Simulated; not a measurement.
The system is Sr3SbN.

```
Sb Sr N
1.0
     5.19497    0.00000    0.00000
     0.00000    5.19497    0.00000
     0.00000    0.00000    5.19497
Sb Sr N
1 3 1
Direct
  0.00000 0.00000 0.00000
  0.50000 0.00000 0.50000
  0.50000 0.50000 0.00000
  0.00000 0.50000 0.50000
  0.50000 0.50000 0.50000
```

The cell comes from a database or a generator and needn't be the stable form of this composition.

- Program: an electronic-structure code
- Task: single point
- Functional: PBE
- Potentials or basis: built-in PAW
- Cutoff: 420 eV (not typed: the program's choice for these potentials)
- k mesh: 5 × 5 × 5
- Occupations: fermi-dirac, width 0.05 eV
- Spin: no spin polarisation

On this cell: pressure 0.3 GPa; largest force zero by symmetry; band gap on the k mesh 0.28 eV, direct.

The same run follows on a disturbed copy (atoms moved at random, drawn with an rms of 0.05 Å):

```xyz
5
Lattice="5.1950 0.0000 0.0000 0.0000 5.1950 0.0000 0.0000 0.0000 5.1950" Properties=species:S:1:pos:R:3 pbc="T T T"
Sb   -0.0353   -0.0159   -0.0241
Sr    2.5946    0.0384    2.5843
Sr    2.5394    2.5560   -0.0384
Sr    0.0223    2.5658    2.5976
N     2.6021    2.6256    2.5890
```

Question: What changes?

Answer: The energy moves by +6.0 meV/atom; pressure 0.3 GPa; largest force 0.392 eV/Å; band gap on the k mesh 0.29 eV, direct.

Forces on the atoms (eV/Å):
```
Sb   0.065  0.049  0.017
Sr   0.086 -0.377 -0.067
Sr   0.193  0.226  0.174
Sr  -0.283  0.206 -0.093
N   -0.061 -0.104 -0.030
```

Caveats: odd divisions of the mesh miss points on the zone boundary, where band edges often lie, so the gap on the mesh can be too wide; spin-orbit coupling is left out, which moves the levels of the heavy elements.

A k mesh can miss the band edges.

Timing: of two timed runs behind this (PBE single point; inputs of 5 atoms), the shorter took 1.5 s of wall time and the longer 17 s, on 2 threads of Intel Xeon at 2.7 GHz. Launch command: `dft run input.yaml --threads 2 --pin off --max-ram 5120MiB --backend cpu --events-out ev --progress --plain --runs-dir out`. The hosts were shared with other jobs. The program was a development build.
